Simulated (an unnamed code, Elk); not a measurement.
# Do Elk and the unnamed code agree on HgPd (P4/mmm)?

```
CELL_PARAMETERS angstrom
3.02600 0.00000 0.00000
0.00000 3.02600 0.00000
0.00000 0.00000 3.70200
ATOMIC_POSITIONS crystal
Hg 0.00000 0.00000 0.00000
Pd 0.50000 0.50000 0.50000
```

Cell and positions are as listed in the database, not relaxed. Both programs use LDA, scalar-relativistic bands, a 10×10×8 mesh for the density and a 16×16×12 mesh for the levels. Elk 11.2.3 with local patches: APW+lo, RKmax 7.5, extra and conduction local orbitals on the fine mesh. The unnamed code: LAPW with a basis error target of 1 meV/atom.

(1) How do the interband spectra along x compare, as means of ε₂ over windows of 3 eV (independent particles; Gaussian lines of σ = 0.15 eV in the unnamed code, Lorentzian lines of half width 0.11 eV in Elk)?

(2) And the Drude plasma energy along x?

Results:

(1) 

```csv
window (eV),Elk,unnamed code,unnamed code/Elk
3 to 6,8.60,8.81,1.03
6 to 9,3.81,3.77,0.99
9 to 12,2.17,2.15,0.99
12 to 15,2.09,2.09,1.00
15 to 18,1.94,1.96,1.01
18 to 21,1.72,1.74,1.01
21 to 24,1.56,1.57,1.01
24 to 27,1.36,1.38,1.01
```

Lorentzian tails move some weight between windows, most of all next to a gap or a strong peak.

(2) Elk's sum at the mesh points (smearing 0.11 eV) gives 6.01 eV, the unnamed code's at the mesh points (smearing 0.027 eV) 6.78 eV, and a sum over the unnamed code's slopes with each state quadratic over its cell 5.86 eV. Sums at mesh points hang on mesh and smearing, so their spread is mostly sampling and not basis.

Limits of these numbers: no spin-orbit coupling on heavy atoms; filled d bands lie too high at this level, so their transitions start too early; these sums move with the mesh, by several per cent and more for small sheets.

Wall time of the runs with 2 atoms in the input: LDA band structure in the unnamed code, 8 min. They ran on one thread of Arm Neoverse V2. The hosts were shared with other jobs. The unnamed code was a development build.
